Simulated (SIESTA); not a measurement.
Crystal: PbO (Litharge).

```
Pb O
1.0
     3.99000    0.00000    0.00000
     0.00000    3.99000    0.00000
     0.00000    0.00000    5.01000
Pb O
2 2
Direct
  0.50000 0.00000 0.76000
  0.00000 0.50000 0.24000
  0.50000 0.50000 0.00000
  0.00000 0.00000 0.00000
```

Base run:

- Program: SIESTA 5.4.2
- Functional: PBE
- Potentials or basis: PseudoDojo 0.4 standard (PBE files)
- Basis: DZP (energy shift 0.003 Ry; two zetas on semicore shells)
- Grid cutoff: 800 Ry
- Energy shift: 0.003 Ry
- k mesh: 7 × 7 × 6
- Occupations: fermi-dirac, width 0.05 eV
- Spin: no spin polarisation

Its results: band gap on the k mesh 1.38 eV, indirect (least direct gap 2.29 eV); pressure 5.6 GPa; largest force 0.432 eV/Å.

After a change of settings the same cell gave: band gap on the k mesh 1.48 eV, indirect (least direct gap 2.37 eV); pressure 9.6 GPa; largest force 0.731 eV/Å. Which change was it?
A. functional from PBE to AM05; potentials or basis from PseudoDojo 0.4 standard (PBE files) to PseudoDojo 0.4 standard (PBEsol files)
B. basis from DZP (energy shift 0.003 Ry; two zetas on semicore shells) to DZP (energy shift 0.002 Ry); energy shift from 0.003 Ry to 0.002 Ry
C. functional from PBE to BLYP
D. basis from DZP (energy shift 0.003 Ry; two zetas on semicore shells) to TZP (energy shift 0.002 Ry); energy shift from 0.003 Ry to 0.002 Ry

C.

BLYP binds less tightly than PBE, so the same cell stands under more pressure.

Caveats: spin-orbit coupling is left out, which as a rule narrows the gap of such compounds by several tenths of an eV; the mesh misses the band edges, which the band path finds closer together; the basis of atomic orbitals isn't converged, which shifts pressures, moduli and gaps; the potentials were made for another functional, which shifts forces and pressure (some runs).

Not every run made on this cell is shown here.

Cost: 8 timed runs behind this (inputs of 4 atoms) needed 80 s to 4.1 min of wall time each (median 1.8 min), on one thread of various AMD EPYC, Arm Neoverse and Intel Xeon processors. For example: AM05 band structure, 80 s; BLYP band structure, 84 s; PBE band structure (2 runs), 82 to 92 s each; PBE single point, 2.1 min; PBEsol single point, 2.2 min. Launch command of the longest: `siesta < PbO.fdf > PbO.out 2>&1`. The times give a sense of scale, and aren't a controlled comparison. The hosts were shared with other jobs, which can slow a run.
